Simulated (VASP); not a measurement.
# ZnSe: relaxation with set parts of the cell free, by functional and free to move

ZnSe, P1 (no. 1), 8 atoms in the cell.

| Functional | Free to move | Volume (Å³/atom) | Pressure in a fresh run at the final cell (GPa) | Pressure printed at the end of the relaxation (GPa) | Ionic steps, all stages | Electronic steps, all stages |
|---|---|---|---|---|---|---|
| AM05 | atoms | 23.125 | -1.52 | -1.52 | 14 | 101 |
| AM05 | atoms, shape and volume | 22.527 | 0.03 | 0.03 | 22 | 159 |
| AM05 | atoms and shape at fixed volume | 23.125 | -1.53 | -1.53 | 15 | 120 |
| AM05 | atoms and volume | 22.539 | -0.02 | -0.02 | 18 | 139 |
| AM05 | atoms and the z components of the lattice | 22.722 | -0.53 | -0.53 | 14 | 115 |
| AM05 | atoms and the x and y components of the lattice | 22.587 | -0.12 | -0.12 | 16 | 127 |
| AM05 | atoms and the y and z components of the lattice | 22.583 | -0.13 | -0.13 | 14 | 117 |
| PBE | atoms | 23.125 | 1.08 | 1.08 | 17 | 108 |
| PBE | atoms, shape and volume | 23.547 | 0.00 | 0.00 | 19 | 146 |
| PBE | atoms and shape at fixed volume | 23.125 | 1.06 | 1.06 | 15 | 118 |
| PBE | shape alone | 23.125 | 1.17 | 1.16 | 11 | 84 |
| PBE | shape and volume | 23.582 | -0.01 | 0.00 | 15 | 111 |
| PBE | volume alone | 23.583 | 0.00 | 0.01 | 7 | 71 |
| PBE | atoms and volume | 23.538 | 0.02 | 0.02 | 20 | 147 |
| PBE | atoms and the z components of the lattice | 23.433 | 0.28 | 0.28 | 14 | 117 |
| PBE | atoms and the x and y components of the lattice | 23.482 | 0.14 | 0.14 | 17 | 137 |
| PBE | atoms and the y and z components of the lattice | 23.495 | 0.12 | 0.12 | 14 | 119 |

Limits: the start was distorted on purpose (random strain, atoms moved at random), so the space group given is the start's and not the crystal's.

## Input of the first row

INCAR.step1:
```
SYSTEM = ZnSe
ALGO = Normal
EDIFF = 1E-6
EDIFFG = -0.01
ENCUT = 400
GGA = AM
IBRION = 2
ISIF = 2
ISMEAR = 0
ISYM = 0
KPAR = 4
LASPH = .True.
LCHARG = .False.
LREAL = .False.
LWAVE = .False.
NELM = 100
NSW = 60
POTIM = 0.5
PREC = Accurate
SIGMA = 0.05
```

INCAR.step3, as INCAR.step1 but for:
```
- EDIFFG = -0.01
- IBRION = 2
- NSW = 60
- POTIM = 0.5
+ NSW = 0
```

KPOINTS:
```
k-points
0
Gamma
  3 3 3
```

POSCAR.step1:
```
ZnSe
1.0
    5.6871860000     -0.0136460000     -0.0058520000
   -0.0136460000      5.7189120000      0.0291170000
   -0.0058520000      0.0291170000      5.6882630000
Se Zn
4 4
Direct
    0.2552570000      0.2533850000      0.2507280000
    0.2418200000      0.7540670000      0.7516730000
    0.7480640000      0.2514250000      0.7510070000
    0.7548370000      0.7469210000      0.2524910000
   -0.0035610000     -0.0046390000     -0.0058930000
    0.0073210000      0.4970130000      0.4956520000
    0.4960680000     -0.0054070000      0.4981020000
    0.5001940000      0.5072350000      0.0062400000
```

POSCAR.step3:
```
ZnSe
1.0
    5.6871860000     -0.0136460000     -0.0058520000
   -0.0136460000      5.7189120000      0.0291170000
   -0.0058520000      0.0291170000      5.6882630000
Se Zn
4 4
Direct
    0.2492352295      0.2501286553      0.2503318654
    0.2492138605      0.7501704099      0.7503424361
    0.7491998300      0.2501984547      0.7503957986
    0.7492773342      0.7501189625      0.2504242422
    0.0007122204      0.9998247171      0.9996429825
    0.0008674065      0.4997778793      0.4996549976
    0.5007846060      0.9998402345      0.4995943830
    0.5007095129      0.4999406868      0.9996132946
```

Commands (each step's output is kept before the next begins):
```
cat potpaw_PBE.64/Se/POTCAR potpaw_PBE.64/Zn/POTCAR > POTCAR
cp INCAR.step1 INCAR
cp POSCAR.step1 POSCAR
mpirun -np 4 vasp_std > vasp.out
cp CONTCAR POSCAR
mpirun -np 4 vasp_std > vasp.out
cp CONTCAR POSCAR
cp INCAR.step3 INCAR
cp POSCAR.step3 POSCAR
mpirun -np 4 vasp_std > vasp.out
```

Changes of the last row against the first:
```
(step 1)
- GGA = AM
- NSW = 60
- ISIF = 2
+ NSW = 80
+ ISIF = 3
+ LATTICE_CONSTRAINTS = .FALSE. .TRUE. .TRUE.
(step 2)
- GGA = AM
- NSW = 60
- ISIF = 2
+ NSW = 80
+ ISIF = 3
+ LATTICE_CONSTRAINTS = .FALSE. .TRUE. .TRUE.
(step 3)
- GGA = AM
```

VASP 6.6.1 took 136 s on 4 cores (Intel Xeon 6975P-C (Granite Rapids)), a shared host.
